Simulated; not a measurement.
**GdCoC2 (Amm2): moments, gap and shell filling against U**

The source of the geometry is a structure from the Materials Project; atoms and cell stay fixed.

Common settings: PBEsol, 8×8×8 k mesh, Fermi–Dirac smearing of 0.05 eV. PAW means the program on its default frozen-core files; LAPW is all-electron LAPW. Site moments are integrated in spheres about the atoms, whose radii differ between the methods.

The first input and its command:

```yaml
crystal:
  lattice:
    - [3.64299258, 0.0, 0.0]
    - [0.0, 2.241891455, 3.00195004]
    - [0.0, -2.241891455, 3.00195004]
  atoms:
    - { symbol: Gd, position: [0.0, 0.00388472, 0.00388472], spin: -7.0 }
    - { symbol: Co, position: [0.5, 0.38828412, 0.38828412] }
    - { symbol: C, position: [0.5, 0.84968538, 0.54313322] }
    - { symbol: C, position: [0.5, 0.54313322, 0.84968538] }
magnetization:
  spin_polarized: true
kpoints:
  mp_grid: { grid: [8, 8, 8] }
scf:
  occupations: { method: fermi_dirac, width: 0.05 }
hamiltonian:
  xc: pbesol
  pseudopotentials: { kind: paw }
output:
  forces: true
  stress: true
  eigenvalues: true
  hubbard: { sites: [{ species: Gd, l: f }, { species: Co, l: d }] }
  populations: true
```

Command: `dft run input.yaml --threads 2 --pin off --max-ram 6144MiB --backend cpu --events-out ev --progress --plain --runs-dir out`

The input for «U = 3 eV on Gd f, orbitals not orthogonalised» by LAPW differs from it in these lines, output keys apart:

```diff
-  pseudopotentials: { kind: paw }
+  pseudopotentials: { kind: all_electron, lapw: { basis_error: 0.001 } }
+  hubbard: { sites: [{ species: Gd, l: f, u_eff: 3 }], projectors: atomic }
```

U is Dudarev's effective value on Löwdin-orthogonalised free-atom orbitals with fully localised double counting, unless a row says otherwise (a row with U and J takes Liechtenstein's form); the search for lower states is left at its default. Gaps are Kohn–Sham gaps on the k mesh over both spins.

| run | largest site moment PAW (μB) | largest site moment LAPW (μB) | gap PAW (eV) | gap LAPW (eV) | Gd f electrons PAW | electrons LAPW | P PAW (GPa) | P LAPW (GPa) |
| --- | --- | --- | --- | --- | --- | --- | --- | --- |
| no U | 6.86 | 6.78 | metal | metal | 7.15 | 7.13 | -4.3 | -4.3 |
| U = 1.5 eV on Gd f | 6.91 | – | metal | – | 7.09 | – | -4.1 | – |
| U = 3 eV on Gd f | 6.95 | 6.86 | metal | metal | 7.06 | 7.06 | -3.8 | -3.8 |
| U = 4.5 eV on Gd f | 6.97 | 6.88 | metal | metal | 7.04 | 7.04 | -3.6 | -3.6 |
| U = 7 eV on Gd f | 6.99 | – | metal | – | 7.03 | – | -3.2 | – |
| U = 3 eV on Gd f, orbitals not orthogonalised | 6.95 | 6.86 | metal | metal | 7.09 | 7.08 | -3.7 | -3.7 |

The PAW files were made with PBE; the program remakes their cores once for the run's functional and then keeps them frozen. Spin–orbit coupling is left out although heavy atoms are present. With open f shells a run can end in a state that isn't the lowest. The magnetic state is the one that this cell and start allow. It needn't be the compound's measured order, which may need a larger cell or be absent.

Time and hardware: 10 timed runs behind this (inputs of 4 atoms) took 67 s to 19 min of wall time each (median 1.9 min), on 2 threads of Arm Neoverse N1. The hosts were shared with other jobs. The program was a development build.
